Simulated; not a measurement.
A 12-atom cell of TeO2 (P4_12_12) from a materials database, relaxed with r2SCAN. The symmetry is P4_12_12 (No. 92, tetragonal); a = 4.844 Å, c = 7.704 Å in the conventional setting, 15.07 Å³ an atom. Around Te lie 4 O at 1.88–2.13 Å; around O lie 2 Te at 1.88–2.13 Å.

The axes x, y and z are those of this cell:
```xyz
12
Lattice="4.8445 0.0000 0.0000 0.0000 4.8445 0.0000 0.0000 0.0000 7.7039" Properties=species:S:1:pos:R:3 pbc="T T T"
Te    4.6996    4.6996    3.8520
Te    2.5672    2.2773    5.7780
Te    2.2773    2.5672    1.9260
Te    0.1449    0.1449    0.0000
O     3.5756    4.1715    2.4344
O     1.2689    0.6730    6.2864
O     4.1715    3.5756    5.2695
O     1.7493    3.6911    0.5085
O     0.6730    1.2689    1.4175
O     1.1534    3.0952    3.3435
O     3.6911    1.7493    7.1955
O     3.0952    1.1534    4.3604
```

Unstrained: With PBE the valence top lies at Γ–X (0.70 of the way from Γ) and the conduction bottom at Γ–M (0.50 of the way from Γ), 3.039 eV higher; the smallest vertical gap, at Γ–M (0.50 of the way from Γ), is 3.116 eV. The r2SCAN gap is indirect, 3.431 eV (Γ–X (0.70 of the way from Γ) to Γ–M (0.50 of the way from Γ)), below the direct gap of 3.504 eV at Γ–M (0.50 of the way from Γ). The HSE06 gap is indirect, 4.160 eV (Γ–X (0.70 of the way from Γ) to Γ–M (0.50 of the way from Γ)), below the direct gap of 4.223 eV at Γ–M (0.50 of the way from Γ). Meshes: PBE 6×6×4, r2SCAN 6×6×4, HSE06 4×4×2. Strains are changes of length per length. After each strain the atoms were relaxed again with r2SCAN within the symmetry that the strain leaves, so tilts or polar shifts that break it weren't tested; points keep the names that they have in the unstrained zone. No spin polarisation and no zero-point or thermal motion.

Q: For epitaxial -1.0 % in the xy plane, how far does the free direction move, and what happens to the gap?

A: The normal strain at zero normal stress is +0.50 %, 0.50 of the in-plane strain with the sign turned. PBE: the gap goes from 3.039 to 3.057 eV (+0.018 eV); the edges go from Γ–X (0.70) → Γ–M (0.50) to Γ–X (0.75) → Γ–M (0.50). r2SCAN: the gap goes from 3.431 to 3.455 eV (+0.024 eV); the edges go from Γ–X (0.70) → Γ–M (0.50) to Γ–X (0.75) → Γ–M (0.50). HSE06: the gap goes from 4.160 to 4.195 eV (+0.035 eV); the edges go from Γ–X (0.70) → Γ–M (0.50) to Γ–X (0.75) → Γ–M (0.50).

Q: For epitaxial -2.0 % in the xy plane, how far does the free direction move, and what happens to the gap?

A: The normal strain at zero normal stress is +1.00 %, 0.50 of the in-plane strain with the sign turned. PBE: the gap goes from 3.039 to 3.064 eV (+0.025 eV); the edges go from Γ–X (0.70) → Γ–M (0.50) to Γ–X (0.78) → Γ–M (0.49). r2SCAN: the gap goes from 3.431 to 3.468 eV (+0.037 eV); the edges go from Γ–X (0.70) → Γ–M (0.50) to Γ–X (0.78) → Γ–M (0.49). HSE06: the gap goes from 4.160 to 4.213 eV (+0.053 eV); the edges go from Γ–X (0.70) → Γ–M (0.50) to Γ–X (0.78) → Γ–M (0.49).

Q: Estimate what epitaxial -3.0 % in the xy plane, free normal strain +1.69 % does to the gap.

A: PBE: the gap goes from 3.039 to 3.065 eV (+0.026 eV); the edges go from Γ–X (0.70) → Γ–M (0.50) to (-0.068, 0.401, 0) → Γ–M (0.48). r2SCAN: the gap goes from 3.431 to 3.473 eV (+0.042 eV); the edges go from Γ–X (0.70) → Γ–M (0.50) to (-0.068, 0.401, 0) → Γ–M (0.48). HSE06: the gap goes from 4.160 to 4.225 eV (+0.065 eV); the edges go from Γ–X (0.70) → Γ–M (0.50) to (-0.068, 0.401, 0) → Γ–M (0.48). The r2SCAN energy rises by 8.6 meV an atom.

Q: Apply epitaxial +3.0 % in the xy plane, free normal strain -1.00 %. How far does the gap move, against the unstrained cell?

A: PBE: the gap goes from 3.039 to 2.921 eV (-0.118 eV); the edges go from Γ–X (0.70) → Γ–M (0.50) to Γ–X (0.46) → Γ–M (0.51). r2SCAN: the gap goes from 3.431 to 3.287 eV (-0.144 eV); the edges go from Γ–X (0.70) → Γ–M (0.50) to Γ–X (0.46) → Γ–M (0.51). HSE06: the gap goes from 4.160 to 3.977 eV (-0.183 eV); the edges go from Γ–X (0.70) → Γ–M (0.50) to Γ–X (0.46) → Γ–M (0.51). The r2SCAN energy rises by 6.8 meV an atom.

Q: Estimate what epitaxial +1.0 % in the xy plane, free normal strain -0.46 % does to the gap.

A: PBE: the gap goes from 3.039 to 3.012 eV (-0.027 eV); the edges go from Γ–X (0.70) → Γ–M (0.50) to Γ–X (0.65) → (1/4, 0.255, 0). r2SCAN: the gap goes from 3.431 to 3.396 eV (-0.035 eV); the edges go from Γ–X (0.70) → Γ–M (0.50) to Γ–X (0.65) → (1/4, 0.255, 0). The r2SCAN energy rises by 0.8 meV an atom.

Q: For epitaxial +2.0 % in the xy plane, how far does the free direction move, and what happens to the gap?

A: The normal strain at zero normal stress is -0.71 %, 0.35 of the in-plane strain with the sign turned. PBE: the gap goes from 3.039 to 2.975 eV (-0.064 eV); the edges go from Γ–X (0.70) → Γ–M (0.50) to Γ–X (0.56) → Γ–M (0.51). r2SCAN: the gap goes from 3.431 to 3.351 eV (-0.080 eV); the edges go from Γ–X (0.70) → Γ–M (0.50) to Γ–X (0.56) → Γ–M (0.51).

No spin-orbit coupling is included; it can move band edges with weight on the heavy atoms by tenths of an eV.

Where an edge lies off the special points, it is a point of the mesh or the k point where a search put PBE's edge or least direct gap, reused for the other functionals, whose own edges may lie a little apart.

Coordinates of k points refer to the reciprocal vectors of the primitive cell of the runs.

The meshes of the hybrids are coarse, so their gaps aren't converged to the digits shown.

Wall times with 12 atoms in the input: PBE single point (7 runs), 2 to 4.5 s each; r2SCAN single point (7 runs), 2.6 to 7.4 s each; HSE06 single point (5 runs), 39 to 45 s each. They ran on one NVIDIA H100 GPU, with 2 threads of AMD EPYC 7R13 (Zen 3). This isn't a like-for-like benchmark. The hosts were shared, so the times are rough. The program was a development build.
